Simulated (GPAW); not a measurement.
# TiS2 (P-3m1) in GPAW: single point with PBE

Aim: the single point of TiS2 with PBE.

Program: GPAW 26.7.0. These are calculated values, not measurements. Logs are shortened: lines on timing, memory, paths and dates and some standing lists are left out, and cuts for length are marked. The log counts tension as positive stress, the text compression.

### 1 Starting point

Symmetry: P-3m1, No. 164, trigonal system. The conventional cell has a = 3.412 Å, b = 3.412 Å, c = 5.695 Å, α = 90.00°, β = 90.00°, γ = 120.00°. Ti (site symmetry -3m) has 6 S at 2.43 Å as nearest neighbours. S (site symmetry 3m) is surrounded by 3 Ti at 2.43 Å.

### 2 Single point, PBE

File POSCAR:

```
TiS2
1.0
    3.4120000000      0.0000000000      0.0000000000
   -1.7060000000      2.9548786777      0.0000000000
    0.0000000000      0.0000000000      5.6950000000
Ti S
1 2
Direct
    0.0000000000      0.0000000000      0.0000000000
    0.6666666667      0.3333333333      0.7500000000
    0.3333333333      0.6666666667      0.2500000000
```

Potentials or basis: GPAW PAW data sets (gpaw-data 1.2.1), pw.

Started as:

```
$ OMP_NUM_THREADS=1 gpaw run POSCAR -p 'mode=PW(600),xc=PBE,kpts={size:(9,9,5),gamma:True},occupations={name:fermi-dirac,width:0.05},nbands=24,convergence={density:1e-05,energy:1e-05},maxiter=150,txt=gpaw.txt' --properties efs -w gs.gpw
```

Log:

```text
__  _  _
 | _ |_)|_||  |
 |__||  | ||/\| - 26.7.0

Input parameters:
  mode=PW(ecut=600.0),
  convergence={'density': 1e-05, 'energy': 1e-05},
  kpts=MonkhorstPack(size=[9, 9, 5], gamma=True),
  maxiter=150,
  nbands=24,
  occupations=Occupations(name='fermi-dirac', width=0.05),
  xc=XC(name='PBE')

Diagonalizing LCAO Hamiltonian
Converting LCAO to pw mode

            S

         S

       Ti

Atoms  # Å, Bohr magnetons
|   | symbol |         x |        y |        z |    initial magnetic moments |
|---|--------|-----------|----------|----------|-----------------------------|
| 0 |     Ti |  0.000000 | 0.000000 | 0.000000 | ( 0.0000,  0.0000,  0.0000) |
| 1 |      S |  1.706000 | 0.984960 | 4.271250 | ( 0.0000,  0.0000,  0.0000) |
| 2 |      S | -0.000000 | 1.969919 | 1.423750 | ( 0.0000,  0.0000,  0.0000) |

Unit cell  # Å
| periodic |         x |        y |        z |  lengths |     angles |
|----------|-----------|----------|----------|----------|------------|
|      yes |  3.412000 | 0.000000 | 0.000000 | 3.412000 |  90.000000 |
|      yes | -1.706000 | 2.954879 | 0.000000 | 3.412000 |  90.000000 |
|      yes |  0.000000 | 0.000000 | 5.695000 | 5.695000 | 120.000000 |

Number of symmetries: 12
Symmetry operations  # r_c * U_cc + t_c -> r_c
|    | kind |            matrix            |
|----|------|------------------------------|
|  0 |  σ   |  1, 1, 0,  0,-1, 0,  0, 0, 1 |
|  1 |  S6  |  1, 1, 0, -1, 0, 0,  0, 0,-1 |
|  2 |  E   |  1, 0, 0,  0, 1, 0,  0, 0, 1 |
|  3 |  C2  |  1, 0, 0, -1,-1, 0,  0, 0,-1 |
|  4 |  C2  |  0, 1, 0,  1, 0, 0,  0, 0,-1 |
|  5 |  C3  |  0, 1, 0, -1,-1, 0,  0, 0, 1 |
|  6 |  S6  |  0,-1, 0,  1, 1, 0,  0, 0,-1 |
|  7 |  σ   |  0,-1, 0, -1, 0, 0,  0, 0, 1 |
|  8 |  σ   | -1, 0, 0,  1, 1, 0,  0, 0, 1 |
|  9 |  i   | -1, 0, 0,  0,-1, 0,  0, 0,-1 |
| 10 |  C3  | -1,-1, 0,  1, 0, 0,  0, 0, 1 |
| 11 |  C2  | -1,-1, 0,  0, 1, 0,  0, 0,-1 |

BZ-sampling:
  Number of BZ points: 405
  Number of IBZ points: 50

  Monkhorst-Pack size: [9, 9, 5]
  Monkhorst-Pack shift: [0, 0, 0]

K-points  # in reciprocal-cell coordinates
|     |                                coordinates |     weight |
|-----|--------------------------------------------|------------|
|   0 | (  0.00000000,   0.00000000,   0.00000000) | 0.00246914 |
|   1 | (  0.00000000,   0.00000000,   0.20000000) | 0.00493827 |
|   2 | (  0.00000000,   0.00000000,   0.40000000) | 0.00493827 |
|   3 | (  0.11111111,   0.00000000,  -0.40000000) | 0.01481481 |
|   4 | (  0.11111111,   0.00000000,  -0.20000000) | 0.01481481 |
|   5 | (  0.11111111,   0.00000000,   0.00000000) | 0.01481481 |
|   6 | (  0.11111111,   0.00000000,   0.20000000) | 0.01481481 |
|   7 | (  0.11111111,   0.00000000,   0.40000000) | 0.01481481 |
|   8 | (  0.22222222,  -0.11111111,   0.00000000) | 0.01481481 |
|   9 | (  0.22222222,  -0.11111111,   0.20000000) | 0.02962963 |
| ... |                                            |            |
|  49 | (  0.44444444,   0.44444444,   0.40000000) | 0.02962963 |

Plane wave coefficients: 1943
Cutoff: 600.0 eV

Spin-components: 1 (collinear spins)
Bands:           24
Projectors:      16
Spin-degeneracy: 2
Datatype:        complex128

Density:
  Valence electrons: 24.0
  Components: 1
  Grid points: [20 20 35]
  Charge: 0.0  # |e|

Potential:
  Grid points: [20 20 35]

species:
  Ti:
    name:    Titanium
    Z:       22.0
    valence: 12
    core:    10
    charge:  0.0  # [|e|]
    compensation charges:
      type: gauss
      rc: 0.38  # [Å]
      lmax: 2
    cutoffs:
      filter: 2.23  # [Å]
      core: 1.02  # [Å]
    projectors
    | kind |    occ | energy [eV] | rcut [Å] |
    |------|--------|-------------|----------|
    |   3s |  2.000 |     -62.623 |    1.270 |
    |   4s |  2.000 |      -4.466 |    1.270 |
    |   3p |  6.000 |     -38.862 |    1.058 |
    |   4p |  0.000 |      -1.466 |    1.058 |
    |   3d |  2.000 |      -4.258 |    1.058 |
    |    d |        |      22.953 |    1.058 |

    Using partial waves for Ti as LCAO basis

  S:
    name:    Sulfur
    Z:       16.0
    valence: 6
    core:    10
    charge:  0.0  # [|e|]
    compensation charges:
      type: gauss
      rc: 0.24  # [Å]
      lmax: 2
    cutoffs:
      filter: 1.77  # [Å]
      core: 1.66  # [Å]
    projectors
    | kind |    occ | energy [eV] | rcut [Å] |
    |------|--------|-------------|----------|
    |   3s |  2.000 |     -17.254 |    0.974 |
    |   3p |  4.000 |      -7.008 |    0.979 |
    |    s |        |       9.957 |    0.974 |
    |    p |        |      20.203 |    0.979 |
    |    d |        |       0.000 |    0.900 |

    Using partial waves for S as LCAO basis

Reference energy: -44939.254077  # eV

eigensolver:
  PPCG
  Converge bands: occupied
  niter=2

density mixing:
  MSR1-Mixer
  Pratt-step length: 0.05
  Maximum mixing coefficient: 0.75
  Old densities: 10
  SVD Regularization: 0.005
  Good broyden scale: 1.0
  Trust region scale: 1.0
  Backstep threshold: 4.0
  History deletion threshold: 6.0
  Fourier metric: weight=20.0, sigma=0.015

occupation numbers:
  Fermi-Dirac:
    width: 0.0500  # eV

poisson solver:
  ecut: 4800.0  # eV

xc functional:
  name: PBE with 2 nearest neighbor stencil

convergence criteria:
- Maximum integral of absolute [dens]ity change: 1e-05 electrons / valence electron
- Maximum [total energy] change in last 3 cyles: 1e-05 eV / valence electron
- Maximum integral of absolute [eigenst]ate change: 4e-08 eV^2 / valence electron
maximum number of iterations: 150

SCF iterations
|iter     | |      energy | eigst |  dens |
|---------|-|-------------|-------|-------|
|iter:   1| |  -19.530509 | +0.10 |       |
|iter:   2| |  -19.262537 | -2.01 | -1.04 |
|iter:   3| |  -18.705256 | -1.52 | -1.11 |
|iter:   4| |  -18.713844 | -2.88 | -1.55 |
|iter:   5| |  -18.727212 | -3.21 | -1.79 |
|iter:   6| |  -18.719396 | -3.55 | -2.01 |
|iter:   7| |  -18.718964 | -4.89 | -2.72 |
|iter:   8| |  -18.718981 | -6.09 | -3.47 |
|iter:   9| |  -18.718978c| -7.55c| -4.14 |
|iter:  10| |  -18.718979c| -7.83c| -4.79 |
|iter:  11| |  -18.718979c| -8.32c| -5.48c|

Converged in 11 steps
Energy contributions relative to reference atoms: (reference = -44939.254077)

Energy contributions:
  Kinetic:          19.296451
  Coulomb:         -21.933092
  Zero:              0.274394
  External:          0.000000
  Xc:              -16.354224
  Entropy:          -0.005017
  Spinorbit:         0.000000
  ----------------------------
  Free energy:     -18.721487
  Extrapolated:    -18.718979

dipole moment: (-5.456391, -9.450747, -18.214623)  # |e|*Ang

Fermi level: 5.862
Eigenvalues  # (at kpt = [0.000, 0.000, 0.000])
| band index |      eig [eV] | occ [0-2] |
|------------|---------------|-----------|
|          0 |       -51.787 |     2.000 |
|        ... |               |           |
|          2 |       -27.979 |     2.000 |
|          3 |       -27.979 |     2.000 |
|          4 |        -7.897 |     2.000 |
|          5 |        -6.220 |     2.000 |
|          6 |         0.530 |     2.000 |
|          7 |         3.092 |     2.000 |
|          8 |         3.092 |     2.000 |
|          9 |         5.828 |     1.325 |
|         10 |         5.923 |     0.451 |
|         11 |         5.923 |     0.451 |
|         12 |         6.353 |     0.000 |
|         13 |         6.353 |     0.000 |
|         14 |         6.769 |     0.000 |
|         15 |         9.298 |     0.000 |
|         16 |         9.298 |     0.000 |
|         17 |        11.909 |     0.000 |
|        ... |               |           |
|         23 |        18.262 |     0.000 |

No gap
No difference between direct/indirect transitions

Forces  # eV/Ang
|       x |        y |        z |
|---------|----------|----------|
| 0.00000 |  0.00000 |  0.00000 |  # Ti   0
| 0.00000 | -0.00000 |  0.09587 |  # S    1
| 0.00000 |  0.00000 | -0.09587 |  # S    2

Stress tensor  # eV/Ang^3
|         x |         y |         z |
|-----------|-----------|-----------|
| -0.000442 |  0.000000 |  0.000000 |
|  0.000000 | -0.000442 |  0.000000 |
|  0.000000 |  0.000000 | -0.006423 |

# Writing to gs.gpw (mode='')
```

Wall time 43 s (1 thread of Arm Neoverse V1, shared host); peak memory 0.2 GiB.

Results:

| Property | Result |
| --- | --- |
| Free energy | -18.7215 eV |
| Pressure | 0.4 GPa |
| Largest force | 0.096 eV/Å |
| Band gap on the k mesh | none (metal or under the smearing width) |

Forces on the atoms (eV/Å):
```
Ti   0.000  0.000  0.000
S    0.000  0.000  0.096
S    0.000  0.000 -0.096
```

Stress tensor (GPa, compression positive):
```
0.07 0.00 0.00
0.00 0.07 0.00
0.00 0.00 1.03
```
